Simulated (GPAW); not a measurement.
# Sb (Im-3m) in GPAW: notebook

The runs below take Sb through relaxation of cell and atoms, with PBEsol+D3, PBEsol+D3(BJ), PBEsol+D3(BJ)+ATM.

Everything below comes from runs of GPAW 26.7.0. Logs are shortened: lines on timing, memory, paths and dates and some standing lists are left out, and cuts for length are marked. The log counts tension as positive stress, the text compression.

### 1 The crystal as given

It takes space group Im-3m (No. 229, cubic). The conventional cell has a = 3.743 Å, b = 3.743 Å, c = 3.743 Å, α = 90.00°, β = 90.00°, γ = 90.00°. Sb (site symmetry m-3m) is surrounded by 8 Sb at 3.24 Å.

This isn't the form of Sb at room conditions, which is rhombohedral.

### 2 Relaxation of cell and atoms, PBEsol+D3

run.py

```python
from ase import Atoms
from ase.calculators.mixing import SumCalculator
from ase.filters import FrechetCellFilter
from ase.io import write
from ase.optimize import BFGS
from dftd3.ase import DFTD3
from gpaw import GPAW, PW, setup_paths

setup_paths.insert(0, '.')

atoms = Atoms(['Sb'],
              cell=[[-1.8713408863, 1.8713408863, 1.8713408863],
                    [1.8713408863, -1.8713408863, 1.8713408863],
                    [1.8713408863, 1.8713408863, -1.8713408863]],
              scaled_positions=[[0.0, 0.0, 0.0]],
              pbc=True)

calc = GPAW(mode=PW(600),
            xc='PBEsol',
            kpts={'size': (10, 10, 10), 'gamma': True},
            occupations={'name': 'fermi-dirac', 'width': 0.05},
            nbands=15,
            convergence={'density': 1e-05, 'forces': 0.0001},
            maxiter=150,
            txt='gpaw.txt')
atoms.calc = SumCalculator([calc, DFTD3(method='pbesol', damping='d3zero')])
opt = BFGS(FrechetCellFilter(atoms), trajectory='relax.traj', logfile='-')
done = opt.run(fmax=0.02, steps=60)
calc.write('gs.gpw')
write('result.traj', atoms)
print('Converged:', done)
print('Cell:', atoms.cell.cellpar().round(4))
print('Volume:', round(atoms.get_volume(), 4))
print(atoms.get_scaled_positions().round(5))
```

Potentials or basis: PAW data sets generated in the run's folder for this functional, pw.

The run is started by

```sh
gpaw-setup -f PBEsol Sb
OMP_NUM_THREADS=1 python run.py
```

gpaw.txt:

```text
__  _  _
 | _ |_)|_||  |
 |__||  | ||/\| - 26.7.0

Input parameters:
  mode=PW(ecut=600.0),
  convergence={'density': 1e-05, 'forces': 0.0001},
  kpts=MonkhorstPack(size=(10, 10, 10), gamma=True),
  maxiter=150,
  nbands=15,
  occupations=Occupations(name='fermi-dirac', width=0.05),
  xc=XC(name='PBEsol')

Diagonalizing LCAO Hamiltonian
Converting LCAO to pw mode

       Sb

Atoms  # Å, Bohr magnetons
|   | symbol |        x |        y |        z |    initial magnetic moments |
|---|--------|----------|----------|----------|-----------------------------|
| 0 |     Sb | 0.000000 | 0.000000 | 0.000000 | ( 0.0000,  0.0000,  0.0000) |

Unit cell  # Å
| periodic |         x |         y |         z |  lengths |     angles |
|----------|-----------|-----------|-----------|----------|------------|
|      yes | -1.871341 |  1.871341 |  1.871341 | 3.241257 | 109.471221 |
|      yes |  1.871341 | -1.871341 |  1.871341 | 3.241257 | 109.471221 |
|      yes |  1.871341 |  1.871341 | -1.871341 | 3.241257 | 109.471221 |

Number of symmetries: 48
Symmetry operations  # r_c * U_cc + t_c -> r_c
|    | kind |            matrix            |
|----|------|------------------------------|
|  0 |  σ   |  1, 1, 1,  0, 0,-1,  0,-1, 0 |
|  1 |  C4  |  1, 1, 1,  0, 0,-1, -1, 0, 0 |
|  2 |  C2  |  1, 1, 1,  0,-1, 0,  0, 0,-1 |
|  3 |  S6  |  1, 1, 1,  0,-1, 0, -1, 0, 0 |
|  4 |  S6  |  1, 1, 1, -1, 0, 0,  0, 0,-1 |
|  5 |  C4  |  1, 1, 1, -1, 0, 0,  0,-1, 0 |
|  6 |  E   |  1, 0, 0,  0, 1, 0,  0, 0, 1 |
|  7 |  σ   |  1, 0, 0,  0, 1, 0, -1,-1,-1 |
|  8 |  σ   |  1, 0, 0,  0, 0, 1,  0, 1, 0 |
|  9 |  C3  |  1, 0, 0,  0, 0, 1, -1,-1,-1 |
| 10 |  C3  |  1, 0, 0, -1,-1,-1,  0, 1, 0 |
| 11 |  σ   |  1, 0, 0, -1,-1,-1,  0, 0, 1 |
| 12 |  σ   |  0, 1, 0,  1, 0, 0,  0, 0, 1 |
| 13 |  C2  |  0, 1, 0,  1, 0, 0, -1,-1,-1 |
| 14 |  C3  |  0, 1, 0,  0, 0, 1,  1, 0, 0 |
| 15 |  S4  |  0, 1, 0,  0, 0, 1, -1,-1,-1 |
| 16 |  S4  |  0, 1, 0, -1,-1,-1,  1, 0, 0 |
| 17 |  C3  |  0, 1, 0, -1,-1,-1,  0, 0, 1 |
| 18 |  C3  |  0, 0, 1,  1, 0, 0,  0, 1, 0 |
| 19 |  S4  |  0, 0, 1,  1, 0, 0, -1,-1,-1 |
| 20 |  σ   |  0, 0, 1,  0, 1, 0,  1, 0, 0 |
| 21 |  C3  |  0, 0, 1,  0, 1, 0, -1,-1,-1 |
| 22 |  C2  |  0, 0, 1, -1,-1,-1,  1, 0, 0 |
| 23 |  S4  |  0, 0, 1, -1,-1,-1,  0, 1, 0 |
| 24 |  C4  |  0, 0,-1,  1, 1, 1,  0,-1, 0 |
| 25 |  σ   |  0, 0,-1,  1, 1, 1, -1, 0, 0 |
| 26 |  S6  |  0, 0,-1,  0,-1, 0,  1, 1, 1 |
| 27 |  C2  |  0, 0,-1,  0,-1, 0, -1, 0, 0 |
| 28 |  C4  |  0, 0,-1, -1, 0, 0,  1, 1, 1 |
[... 159 lines left out ...]
Fermi level: 8.239
Eigenvalues  # (at kpt = [0.000, 0.000, 0.000])
| band index |      eig [eV] | occ [0-2] |
|------------|---------------|-----------|
|          0 |       -20.915 |     2.000 |
|          1 |       -20.915 |     2.000 |
|          2 |       -20.915 |     2.000 |
|          3 |       -20.838 |     2.000 |
|          4 |       -20.838 |     2.000 |
|          5 |        -4.792 |     2.000 |
|          6 |        13.931 |     0.000 |
|          7 |        13.931 |     0.000 |
|          8 |        13.931 |     0.000 |
|          9 |        19.664 |     0.000 |
|         10 |        19.664 |     0.000 |
|         11 |        19.664 |     0.000 |
|         12 |        20.142 |     0.000 |
|         13 |        20.142 |     0.000 |
|         14 |        20.148 |     0.000 |

No gap
No difference between direct/indirect transitions

Stress tensor  # eV/Ang^3
|         x |         y |         z |
|-----------|-----------|-----------|
|  0.002302 | -0.000000 |  0.000000 |
| -0.000000 |  0.002302 | -0.000000 |
|  0.000000 | -0.000000 |  0.002302 |

Forces  # eV/Ang
|       x |       y |       z |
|---------|---------|---------|
| 0.00000 | 0.00000 | 0.00000 |  # Sb   0

Interpolating wave functions to new cell

       Sb

Atoms  # Å, Bohr magnetons
|   | symbol |        x |        y |        z |    initial magnetic moments |
|---|--------|----------|----------|----------|-----------------------------|
| 0 |     Sb | 0.000000 | 0.000000 | 0.000000 | ( 0.0000,  0.0000,  0.0000) |

Unit cell  # Å
| periodic |         x |         y |         z |  lengths |     angles |
|----------|-----------|-----------|-----------|----------|------------|
|      yes | -1.863845 |  1.863845 |  1.863845 | 3.228274 | 109.471221 |
|      yes |  1.863845 | -1.863845 |  1.863845 | 3.228274 | 109.471221 |
|      yes |  1.863845 |  1.863845 | -1.863845 | 3.228274 | 109.471221 |

Number of symmetries: 48
Symmetry operations  # r_c * U_cc + t_c -> r_c
|    | kind |            matrix            |
|----|------|------------------------------|
|  0 |  σ   |  1, 1, 1,  0, 0,-1,  0,-1, 0 |
|  1 |  C4  |  1, 1, 1,  0, 0,-1, -1, 0, 0 |
|  2 |  C2  |  1, 1, 1,  0,-1, 0,  0, 0,-1 |
|  3 |  S6  |  1, 1, 1,  0,-1, 0, -1, 0, 0 |
|  4 |  S6  |  1, 1, 1, -1, 0, 0,  0, 0,-1 |
|  5 |  C4  |  1, 1, 1, -1, 0, 0,  0,-1, 0 |
|  6 |  E   |  1, 0, 0,  0, 1, 0,  0, 0, 1 |
|  7 |  σ   |  1, 0, 0,  0, 1, 0, -1,-1,-1 |
|  8 |  σ   |  1, 0, 0,  0, 0, 1,  0, 1, 0 |
|  9 |  C3  |  1, 0, 0,  0, 0, 1, -1,-1,-1 |
| 10 |  C3  |  1, 0, 0, -1,-1,-1,  0, 1, 0 |
| 11 |  σ   |  1, 0, 0, -1,-1,-1,  0, 0, 1 |
| 12 |  σ   |  0, 1, 0,  1, 0, 0,  0, 0, 1 |
| 13 |  C2  |  0, 1, 0,  1, 0, 0, -1,-1,-1 |
| 14 |  C3  |  0, 1, 0,  0, 0, 1,  1, 0, 0 |
| 15 |  S4  |  0, 1, 0,  0, 0, 1, -1,-1,-1 |
| 16 |  S4  |  0, 1, 0, -1,-1,-1,  1, 0, 0 |
| 17 |  C3  |  0, 1, 0, -1,-1,-1,  0, 0, 1 |
| 18 |  C3  |  0, 0, 1,  1, 0, 0,  0, 1, 0 |
| 19 |  S4  |  0, 0, 1,  1, 0, 0, -1,-1,-1 |
| 20 |  σ   |  0, 0, 1,  0, 1, 0,  1, 0, 0 |
| 21 |  C3  |  0, 0, 1,  0, 1, 0, -1,-1,-1 |
| 22 |  C2  |  0, 0, 1, -1,-1,-1,  1, 0, 0 |
| 23 |  S4  |  0, 0, 1, -1,-1,-1,  0, 1, 0 |
| 24 |  C4  |  0, 0,-1,  1, 1, 1,  0,-1, 0 |
| 25 |  σ   |  0, 0,-1,  1, 1, 1, -1, 0, 0 |
| 26 |  S6  |  0, 0,-1,  0,-1, 0,  1, 1, 1 |
| 27 |  C2  |  0, 0,-1,  0,-1, 0, -1, 0, 0 |
| 28 |  C4  |  0, 0,-1, -1, 0, 0,  1, 1, 1 |
[... 159 lines left out ...]
Fermi level: 8.396
Eigenvalues  # (at kpt = [0.000, 0.000, 0.000])
| band index |      eig [eV] | occ [0-2] |
|------------|---------------|-----------|
|          0 |       -20.766 |     2.000 |
|          1 |       -20.766 |     2.000 |
|          2 |       -20.766 |     2.000 |
|          3 |       -20.685 |     2.000 |
|          4 |       -20.685 |     2.000 |
|          5 |        -4.733 |     2.000 |
|          6 |        14.185 |     0.000 |
|          7 |        14.185 |     0.000 |
|          8 |        14.185 |     0.000 |
|          9 |        19.886 |     0.000 |
|         10 |        19.886 |     0.000 |
|         11 |        19.886 |     0.000 |
|         12 |        20.311 |     0.000 |
|         13 |        20.311 |     0.000 |
|         14 |        20.311 |     0.000 |

No gap
No difference between direct/indirect transitions

Stress tensor  # eV/Ang^3
|         x |         y |         z |
|-----------|-----------|-----------|
| -0.002798 |  0.000000 |  0.000000 |
|  0.000000 | -0.002798 |  0.000000 |
|  0.000000 |  0.000000 | -0.002798 |

Forces  # eV/Ang
|        x |       y |       z |
|----------|---------|---------|
| -0.00000 | 0.00000 | 0.00000 |  # Sb   0

Interpolating wave functions to new cell

       Sb

Atoms  # Å, Bohr magnetons
|   | symbol |         x |         y |         z |    initial magnetic moments |
|---|--------|-----------|-----------|-----------|-----------------------------|
| 0 |     Sb | -0.000000 | -0.000000 | -0.000000 | ( 0.0000,  0.0000,  0.0000) |

Unit cell  # Å
| periodic |         x |         y |         z |  lengths |     angles |
|----------|-----------|-----------|-----------|----------|------------|
|      yes | -1.854649 |  1.854649 |  1.854649 | 3.212347 | 109.471221 |
|      yes |  1.854649 | -1.854649 |  1.854649 | 3.212347 | 109.471221 |
|      yes |  1.854649 |  1.854649 | -1.854649 | 3.212347 | 109.471221 |

Number of symmetries: 48
Symmetry operations  # r_c * U_cc + t_c -> r_c
|    | kind |            matrix            |
|----|------|------------------------------|
|  0 |  σ   |  1, 1, 1,  0, 0,-1,  0,-1, 0 |
|  1 |  C4  |  1, 1, 1,  0, 0,-1, -1, 0, 0 |
|  2 |  C2  |  1, 1, 1,  0,-1, 0,  0, 0,-1 |
|  3 |  S6  |  1, 1, 1,  0,-1, 0, -1, 0, 0 |
|  4 |  S6  |  1, 1, 1, -1, 0, 0,  0, 0,-1 |
|  5 |  C4  |  1, 1, 1, -1, 0, 0,  0,-1, 0 |
|  6 |  E   |  1, 0, 0,  0, 1, 0,  0, 0, 1 |
|  7 |  σ   |  1, 0, 0,  0, 1, 0, -1,-1,-1 |
|  8 |  σ   |  1, 0, 0,  0, 0, 1,  0, 1, 0 |
|  9 |  C3  |  1, 0, 0,  0, 0, 1, -1,-1,-1 |
| 10 |  C3  |  1, 0, 0, -1,-1,-1,  0, 1, 0 |
| 11 |  σ   |  1, 0, 0, -1,-1,-1,  0, 0, 1 |
| 12 |  σ   |  0, 1, 0,  1, 0, 0,  0, 0, 1 |
| 13 |  C2  |  0, 1, 0,  1, 0, 0, -1,-1,-1 |
| 14 |  C3  |  0, 1, 0,  0, 0, 1,  1, 0, 0 |
| 15 |  S4  |  0, 1, 0,  0, 0, 1, -1,-1,-1 |
| 16 |  S4  |  0, 1, 0, -1,-1,-1,  1, 0, 0 |
| 17 |  C3  |  0, 1, 0, -1,-1,-1,  0, 0, 1 |
| 18 |  C3  |  0, 0, 1,  1, 0, 0,  0, 1, 0 |
| 19 |  S4  |  0, 0, 1,  1, 0, 0, -1,-1,-1 |
| 20 |  σ   |  0, 0, 1,  0, 1, 0,  1, 0, 0 |
| 21 |  C3  |  0, 0, 1,  0, 1, 0, -1,-1,-1 |
| 22 |  C2  |  0, 0, 1, -1,-1,-1,  1, 0, 0 |
| 23 |  S4  |  0, 0, 1, -1,-1,-1,  0, 1, 0 |
| 24 |  C4  |  0, 0,-1,  1, 1, 1,  0,-1, 0 |
| 25 |  σ   |  0, 0,-1,  1, 1, 1, -1, 0, 0 |
| 26 |  S6  |  0, 0,-1,  0,-1, 0,  1, 1, 1 |
| 27 |  C2  |  0, 0,-1,  0,-1, 0, -1, 0, 0 |
| 28 |  C4  |  0, 0,-1, -1, 0, 0,  1, 1, 1 |
[... 159 lines left out ...]
Fermi level: 8.591
Eigenvalues  # (at kpt = [0.000, 0.000, 0.000])
| band index |      eig [eV] | occ [0-2] |
|------------|---------------|-----------|
|          0 |       -20.580 |     2.000 |
|          1 |       -20.580 |     2.000 |
|          2 |       -20.580 |     2.000 |
|          3 |       -20.495 |     2.000 |
|          4 |       -20.495 |     2.000 |
|          5 |        -4.661 |     2.000 |
|          6 |        14.501 |     0.000 |
|          7 |        14.501 |     0.000 |
|          8 |        14.501 |     0.000 |
|          9 |        20.162 |     0.000 |
|         10 |        20.162 |     0.000 |
|         11 |        20.162 |     0.000 |
|         12 |        20.522 |     0.000 |
|         13 |        20.522 |     0.000 |
|         14 |        20.522 |     0.000 |

No gap
No difference between direct/indirect transitions

Stress tensor  # eV/Ang^3
|         x |         y |         z |
|-----------|-----------|-----------|
| -0.009428 | -0.000000 | -0.000000 |
| -0.000000 | -0.009428 |  0.000000 |
| -0.000000 |  0.000000 | -0.009428 |

Forces  # eV/Ang
|       x |        y |        z |
|---------|----------|----------|
| 0.00000 | -0.00000 | -0.00000 |  # Sb   0

# Writing to gs.gpw (mode='')
```

Wall time 30 s (1 thread of Arm Neoverse V1, shared host); peak memory 0.17 GiB.

Results:

- Free energy: -4.8554 eV
- Relaxed volume: 25.52 Å³/atom
- Relaxed cell: a = 3.212 Å, b = 3.212 Å, c = 3.212 Å, α = 109.47°, β = 109.47°, γ = 109.47°
- Space group after relaxing (to 0.05 Å): Im-3m (No. 229)
- Energy gained by relaxing: 3.5 meV/atom
- Ionic steps: 3
- Pressure after relaxing: 0.0 GPa
- Band gap on the k mesh: none (metal or under the smearing width)
- Dispersion energy per atom: -0.211 eV

The path:
| step | energy change (eV) | largest force (eV/Å) | pressure (GPa) | volume (Å³) |
| --- | --- | --- | --- | --- |
| 1 | 0.0000 | 0.0000 | -1.72 | 26.21 |
| 2 | -0.0025 | 0.0000 | -0.96 | 25.90 |
| 3 | -0.0035 | 0.0000 | 0.03 | 25.52 |

Final structure:
```cif
data_structure
_symmetry_space_group_name_H-M 'P 1'
_symmetry_Int_Tables_number 1
_cell_length_a 3.2123
_cell_length_b 3.2123
_cell_length_c 3.2123
_cell_angle_alpha 109.471
_cell_angle_beta 109.471
_cell_angle_gamma 109.471
_cell_volume 25.52
loop_
_atom_site_label
_atom_site_type_symbol
_atom_site_fract_x
_atom_site_fract_y
_atom_site_fract_z
_atom_site_occupancy
Sb1 Sb 0.00000 0.00000 0.00000 1
```

Caveat: the real-space grid changes only in steps as the cell moves; pairwise dispersion overbinds metals, which lowers pressure and volume. The run has no spin-orbit coupling, so splittings on Sb are missing.

### 3 Relaxation of cell and atoms, PBEsol+D3(BJ)

Changes to run.py since step 2:

```diff
@@ -25,3 +25,3 @@
             txt='gpaw.txt')
-atoms.calc = SumCalculator([calc, DFTD3(method='pbesol', damping='d3zero')])
+atoms.calc = SumCalculator([calc, DFTD3(method='pbesol', damping='d3bj')])
 opt = BFGS(FrechetCellFilter(atoms), trajectory='relax.traj', logfile='-')
```

Potentials or basis: PAW data sets generated in the run's folder for this functional, pw.

The run is started by

```sh
gpaw-setup -f PBEsol Sb
OMP_NUM_THREADS=1 python run.py
```

gpaw.txt:

```text
__  _  _
 | _ |_)|_||  |
 |__||  | ||/\| - 26.7.0

Input parameters:
  mode=PW(ecut=600.0),
  convergence={'density': 1e-05, 'forces': 0.0001},
  kpts=MonkhorstPack(size=(10, 10, 10), gamma=True),
  maxiter=150,
  nbands=15,
  occupations=Occupations(name='fermi-dirac', width=0.05),
  xc=XC(name='PBEsol')

Diagonalizing LCAO Hamiltonian
Converting LCAO to pw mode

       Sb

Atoms  # Å, Bohr magnetons
|   | symbol |        x |        y |        z |    initial magnetic moments |
|---|--------|----------|----------|----------|-----------------------------|
| 0 |     Sb | 0.000000 | 0.000000 | 0.000000 | ( 0.0000,  0.0000,  0.0000) |

Unit cell  # Å
| periodic |         x |         y |         z |  lengths |     angles |
|----------|-----------|-----------|-----------|----------|------------|
|      yes | -1.871341 |  1.871341 |  1.871341 | 3.241257 | 109.471221 |
|      yes |  1.871341 | -1.871341 |  1.871341 | 3.241257 | 109.471221 |
|      yes |  1.871341 |  1.871341 | -1.871341 | 3.241257 | 109.471221 |

Number of symmetries: 48
Symmetry operations  # r_c * U_cc + t_c -> r_c
|    | kind |            matrix            |
|----|------|------------------------------|
|  0 |  σ   |  1, 1, 1,  0, 0,-1,  0,-1, 0 |
|  1 |  C4  |  1, 1, 1,  0, 0,-1, -1, 0, 0 |
|  2 |  C2  |  1, 1, 1,  0,-1, 0,  0, 0,-1 |
|  3 |  S6  |  1, 1, 1,  0,-1, 0, -1, 0, 0 |
|  4 |  S6  |  1, 1, 1, -1, 0, 0,  0, 0,-1 |
|  5 |  C4  |  1, 1, 1, -1, 0, 0,  0,-1, 0 |
|  6 |  E   |  1, 0, 0,  0, 1, 0,  0, 0, 1 |
|  7 |  σ   |  1, 0, 0,  0, 1, 0, -1,-1,-1 |
|  8 |  σ   |  1, 0, 0,  0, 0, 1,  0, 1, 0 |
[... 202 lines left out ...]
Stress tensor  # eV/Ang^3
|         x |         y |         z |
|-----------|-----------|-----------|
|  0.002302 | -0.000000 |  0.000000 |
| -0.000000 |  0.002302 | -0.000000 |
|  0.000000 | -0.000000 |  0.002302 |

Forces  # eV/Ang
|       x |       y |       z |
|---------|---------|---------|
| 0.00000 | 0.00000 | 0.00000 |  # Sb   0

Interpolating wave functions to new cell

       Sb

Atoms  # Å, Bohr magnetons
|   | symbol |        x |        y |        z |    initial magnetic moments |
|---|--------|----------|----------|----------|-----------------------------|
| 0 |     Sb | 0.000000 | 0.000000 | 0.000000 | ( 0.0000,  0.0000,  0.0000) |

Unit cell  # Å
| periodic |         x |         y |         z |  lengths |     angles |
|----------|-----------|-----------|-----------|----------|------------|
|      yes | -1.855147 |  1.855147 |  1.855147 | 3.213208 | 109.471221 |
|      yes |  1.855147 | -1.855147 |  1.855147 | 3.213208 | 109.471221 |
|      yes |  1.855147 |  1.855147 | -1.855147 | 3.213208 | 109.471221 |

Number of symmetries: 48
Symmetry operations  # r_c * U_cc + t_c -> r_c
|    | kind |            matrix            |
|----|------|------------------------------|
|  0 |  σ   |  1, 1, 1,  0, 0,-1,  0,-1, 0 |
|  1 |  C4  |  1, 1, 1,  0, 0,-1, -1, 0, 0 |
|  2 |  C2  |  1, 1, 1,  0,-1, 0,  0, 0,-1 |
|  3 |  S6  |  1, 1, 1,  0,-1, 0, -1, 0, 0 |
|  4 |  S6  |  1, 1, 1, -1, 0, 0,  0, 0,-1 |
|  5 |  C4  |  1, 1, 1, -1, 0, 0,  0,-1, 0 |
|  6 |  E   |  1, 0, 0,  0, 1, 0,  0, 0, 1 |
|  7 |  σ   |  1, 0, 0,  0, 1, 0, -1,-1,-1 |
|  8 |  σ   |  1, 0, 0,  0, 0, 1,  0, 1, 0 |
[... 202 lines left out ...]
Stress tensor  # eV/Ang^3
|         x |         y |         z |
|-----------|-----------|-----------|
| -0.009060 |  0.000000 |  0.000000 |
|  0.000000 | -0.009060 | -0.000000 |
|  0.000000 | -0.000000 | -0.009060 |

Forces  # eV/Ang
|        x |        y |        z |
|----------|----------|----------|
| -0.00000 | -0.00000 | -0.00000 |  # Sb   0

Interpolating wave functions to new cell

       Sb

Atoms  # Å, Bohr magnetons
|   | symbol |         x |        y |         z |    initial magnetic moments |
|---|--------|-----------|----------|-----------|-----------------------------|
| 0 |     Sb | -0.000000 | 0.000000 | -0.000000 | ( 0.0000,  0.0000,  0.0000) |

Unit cell  # Å
| periodic |         x |         y |         z |  lengths |     angles |
|----------|-----------|-----------|-----------|----------|------------|
|      yes | -1.835940 |  1.835940 |  1.835940 | 3.179942 | 109.471221 |
|      yes |  1.835940 | -1.835940 |  1.835940 | 3.179942 | 109.471221 |
|      yes |  1.835940 |  1.835940 | -1.835940 | 3.179942 | 109.471221 |

Number of symmetries: 48
Symmetry operations  # r_c * U_cc + t_c -> r_c
|    | kind |            matrix            |
|----|------|------------------------------|
|  0 |  σ   |  1, 1, 1,  0, 0,-1,  0,-1, 0 |
|  1 |  C4  |  1, 1, 1,  0, 0,-1, -1, 0, 0 |
|  2 |  C2  |  1, 1, 1,  0,-1, 0,  0, 0,-1 |
|  3 |  S6  |  1, 1, 1,  0,-1, 0, -1, 0, 0 |
|  4 |  S6  |  1, 1, 1, -1, 0, 0,  0, 0,-1 |
|  5 |  C4  |  1, 1, 1, -1, 0, 0,  0,-1, 0 |
|  6 |  E   |  1, 0, 0,  0, 1, 0,  0, 0, 1 |
|  7 |  σ   |  1, 0, 0,  0, 1, 0, -1,-1,-1 |
|  8 |  σ   |  1, 0, 0,  0, 0, 1,  0, 1, 0 |
[... 202 lines left out ...]
Stress tensor  # eV/Ang^3
|         x |         y |         z |
|-----------|-----------|-----------|
| -0.024266 |  0.000000 | -0.000000 |
|  0.000000 | -0.024266 |  0.000000 |
| -0.000000 |  0.000000 | -0.024266 |

Forces  # eV/Ang
|        x |       y |       z |
|----------|---------|---------|
| -0.00000 | 0.00000 | 0.00000 |  # Sb   0

# Writing to gs.gpw (mode='')
```

Wall time 33 s (1 thread of Arm Neoverse V1, shared host); peak memory 0.16 GiB.

What came out:

| Quantity | Value |
| --- | --- |
| Free energy | -5.1840 eV |
| Relaxed volume | 24.75 Å³/atom |
| Relaxed cell | a = 3.180 Å, b = 3.180 Å, c = 3.180 Å, α = 109.47°, β = 109.47°, γ = 109.47° |
| Space group after relaxing (to 0.05 Å) | Im-3m (No. 229) |
| Energy gained by relaxing | 16.9 meV/atom |
| Ionic steps | 3 |
| Pressure after relaxing | 0.1 GPa |
| Band gap on the k mesh | none (metal or under the smearing width) |
| Dispersion energy per atom | -0.553 eV |

The path:
| step | energy change (eV) | largest force (eV/Å) | pressure (GPa) | volume (Å³) |
| --- | --- | --- | --- | --- |
| 1 | 0.0000 | 0.0000 | -3.72 | 26.21 |
| 2 | -0.0121 | 0.0000 | -2.08 | 25.54 |
| 3 | -0.0169 | 0.0000 | 0.13 | 24.75 |

Final structure:
```cif
data_structure
_symmetry_space_group_name_H-M 'P 1'
_symmetry_Int_Tables_number 1
_cell_length_a 3.1799
_cell_length_b 3.1799
_cell_length_c 3.1799
_cell_angle_alpha 109.471
_cell_angle_beta 109.471
_cell_angle_gamma 109.471
_cell_volume 24.75
loop_
_atom_site_label
_atom_site_type_symbol
_atom_site_fract_x
_atom_site_fract_y
_atom_site_fract_z
_atom_site_occupancy
Sb1 Sb 0.00000 0.00000 0.00000 1
```

Caveat: the real-space grid changes only in steps as the cell moves; pairwise dispersion overbinds metals, which lowers pressure and volume. Spin-orbit coupling is left out, which matters for the levels of Sb.

[end of part 1 of 2]
